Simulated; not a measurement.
# SiC with Sb replacing C: field gradients at two levels of theory

Cell: a supercell of SiC (wurtzite type, P6_3mc) built from an entry of the Crystallography Open Database (COD), with the ions relaxed around the defect (PBE).

```cif
data_structure
_symmetry_space_group_name_H-M 'P 1'
_symmetry_Int_Tables_number 1
_cell_length_a 6.1520
_cell_length_b 9.2280
_cell_length_c 10.0960
_cell_angle_alpha 90.000
_cell_angle_beta 90.000
_cell_angle_gamma 120.000
_cell_volume 496.37
loop_
_atom_site_label
_atom_site_type_symbol
_atom_site_fract_x
_atom_site_fract_y
_atom_site_fract_z
_atom_site_occupancy
Si1 Si 0.16729 0.22316 0.96521 1
Si2 Si 0.16879 0.22445 0.50217 1
Si3 Si 0.16776 0.55724 0.00412 1
Si4 Si 0.16406 0.55707 0.50501 1
Si5 Si 0.16735 0.88973 0.99977 1
Si6 Si 0.16709 0.88759 0.50525 1
Si7 Si 0.66725 0.22321 0.00078 1
Si8 Si 0.66863 0.22437 0.50731 1
Si9 Si 0.66843 0.55783 0.00305 1
Si10 Si 0.67355 0.55947 0.50354 1
Si11 Si 0.66608 0.88843 0.00049 1
Si12 Si 0.66378 0.88617 0.50490 1
Si13 Si 0.37636 0.07686 0.27211 1
Si14 Si 0.33684 0.11027 0.74644 1
Si15 Si 0.36281 0.48559 0.26384 1
Si16 Si 0.33756 0.44986 0.74790 1
Si17 Si 0.33382 0.78411 0.25331 1
Si18 Si 0.33261 0.77734 0.75352 1
Si19 Si 0.73593 0.07320 0.27237 1
Si20 Si 0.82822 0.10962 0.74657 1
Si21 Si 0.83294 0.44320 0.25108 1
Si22 Si 0.83522 0.44691 0.75471 1
Si23 Si 0.84111 0.78241 0.24998 1
Si24 Si 0.83382 0.77775 0.75306 1
Sb25 Sb 0.15521 0.20858 0.19539 1
C26 C 0.16826 0.22434 0.69072 1
C27 C 0.16517 0.56283 0.19114 1
C28 C 0.16457 0.55670 0.69058 1
C29 C 0.15987 0.88069 0.18285 1
C30 C 0.16521 0.88669 0.69040 1
C31 C 0.67307 0.23073 0.18252 1
C32 C 0.67065 0.22725 0.69109 1
C33 C 0.67851 0.56347 0.19071 1
C34 C 0.67131 0.55756 0.68943 1
C35 C 0.65582 0.87361 0.18429 1
C36 C 0.66419 0.88561 0.69022 1
C37 C 0.33634 0.11019 0.45240 1
C38 C 0.33802 0.10903 0.93012 1
C39 C 0.33985 0.45266 0.44791 1
C40 C 0.33920 0.45209 0.93318 1
C41 C 0.33123 0.77626 0.44145 1
C42 C 0.33316 0.77795 0.93890 1
C43 C 0.82936 0.10955 0.45251 1
C44 C 0.82496 0.10838 0.93052 1
C45 C 0.83296 0.44425 0.43982 1
C46 C 0.83511 0.44696 0.94042 1
C47 C 0.83669 0.78040 0.43918 1
C48 C 0.83398 0.77841 0.93778 1
```

Atom numbers follow the list; atoms alike are taken as one site, whose name carries the number of the first.

First run. The numbers come from a DFT calculation (PBE, plane waves and PAW, scalar-relativistic, 420 eV cutoff, Γ-centred 4×3×2 k-points, Fermi–Dirac smearing 0.01 eV, cell charge -1).

```
site  atom  V_zz (10²¹ V/m²)     η
 Si1     1              1.89  0.07
 Si2     2              1.41  0.83
 Si8     8              0.11  0.60
Si13    13             -3.63  0.33
Si14    14              0.71  0.50
Si15    15             -1.16  0.48
Si19    19             -4.05  0.32
Si21    21             -1.23  0.77
  Sb    25            -13.80  0.91
 C37    37             -0.83  0.63
 C39    39              0.73  0.66
 C41    41             -0.20  0.37
 C43    43             -0.88  0.61
 C44    44             -0.57  0.86
```

Second run. The same atoms and settings, except that the functional is r2SCAN and the cutoff is 500 eV.

(1) Given the first result, estimate the second.

Answers

(1) 

| site | atom | V_zz | η | change of V_zz |
| --- | --- | --- | --- | --- |
| Si1 | 1 | 1.95 | 0.07 | +0.06 |
| Si2 | 2 | 1.49 | 0.81 | +0.08 |
| Si8 | 8 | -0.13 | 0.88 | – |
| Si13 | 13 | -3.93 | 0.30 | -0.30 |
| Si14 | 14 | 0.69 | 0.60 | -0.02 |
| Si15 | 15 | -1.20 | 0.47 | -0.04 |
| Si19 | 19 | -4.37 | 0.30 | -0.32 |
| Si21 | 21 | -1.29 | 0.77 | -0.06 |
| Sb | 25 | -14.43 | 0.90 | -0.63 |
| C37 | 37 | -0.86 | 0.58 | -0.03 |
| C39 | 39 | 0.74 | 0.68 | +0.01 |
| C41 | 41 | -0.21 | 0.16 | -0.01 |
| C43 | 43 | -0.91 | 0.58 | -0.03 |
| C44 | 44 | -0.59 | 0.89 | -0.02 |

The largest change of V_zz along a kept axis is on Sb, from -13.80 to -14.43. In per cent, |V_zz| changes by -3 to +8 on Si, +5 on Sb, +2 to +4 on C (all sites that start above 0.5). Where |V_zz| stays above 0.1 and the axes keep their order, η moves most on C41, from 0.37 to 0.16. On Si8, C26, C34 (not all in the table) the largest principal value lies along another axis in the second run, so the two V_zz can't be compared directly. The table leaves out 34 of the 48 sites, with |V_zz| up to 1.59; their tensors move by 0.07 at most along any direction. The statements above cover all sites.

The defect repeats with the cell of 48 atoms, so it feels its images: sites between two images don't show the values beside a lone defect, and zeros or small values of η there can come from the images' arrangement. C and Si carry a gradient in the pure host already, so the values there aren't the defect's effect alone. A uniform background compensates the cell's charge. Without spin–orbit coupling (the program notes it for Sb) the gradients can shift by some per cent, and by up to a factor of two, as the program warns. With these PAW files V_zz is typically within 2 to 3 % of all-electron values, but misses above 10 % occur on Sb.
For the first run: With a gap of 0.3 eV on this mesh, small gradients can still move by 0.1 × 10²¹ V/m² or more as the k-mesh gets denser. The cell keeps the host's lattice, where the PBE pressure is 12 GPa (in a charged cell this depends on the convention for the mean potential).
For the second run: With a gap of 0.5 eV on this mesh, small gradients can still move by 0.1 × 10²¹ V/m² or more as the k-mesh gets denser. The cell keeps the host's lattice, where the r2SCAN pressure is 9 GPa (in a charged cell this depends on the convention for the mean potential).

Of two timed runs behind this (inputs of 48 atoms), the shorter took 6.9 min of wall time and the longer 19 min, on one thread of Arm Neoverse V1. Launch command: `dft run input.yaml --threads 1 --pin off --max-ram 3072MiB --backend cpu --events-out ev --progress --plain --runs-dir out`. The machines were shared with other jobs. The program was a development build.
